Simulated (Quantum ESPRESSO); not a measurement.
The system is ZnS (Wurtzite-4H).

```
CELL_PARAMETERS angstrom
3.82270 0.00000 0.00000
-1.91135 3.31056 0.00000
0.00000 0.00000 12.52000
ATOMIC_POSITIONS crystal
Zn 0.66667 0.33333 0.75000
Zn 0.33333 0.66667 0.25000
Zn 0.00000 0.00000 0.50000
Zn 0.00000 0.00000 0.00000
S 0.66667 0.33333 0.93750
S 0.33333 0.66667 0.43750
S 0.00000 0.00000 0.68750
S 0.00000 0.00000 0.18750
```

Base run:

```yaml
Program: Quantum ESPRESSO 7.5
Functional: PBE
Potentials_or_basis: GBRV 1.5 PBE
Cutoff: 612 eV
Density_cutoff: 4898 eV
k_mesh: 8 × 8 × 3
Occupations: fermi-dirac, width 0.05 eV
Spin: no spin polarisation
```

Its results: band gap on the k mesh 2.12 eV, direct; largest force 0.043 eV/Å.

Q: The run is repeated on the same cell with these changes: functional from PBE to LDA; potentials or basis from GBRV 1.5 PBE to PseudoDojo 0.4.1 SR LDA standard; cutoff from 612 eV to 980 eV; density cutoff from 4898 eV to 3918 eV. What comes out?

A: Band gap on the k mesh 1.87 eV, direct; largest force 0.039 eV/Å.

Wall time of the runs with 8 atoms in the input: PBE band structure, 9 min; LDA band structure, 12 min. They ran on one thread of Arm Neoverse V2. The times give a sense of scale, and aren't a controlled comparison. The hosts were shared, so the times are rough.
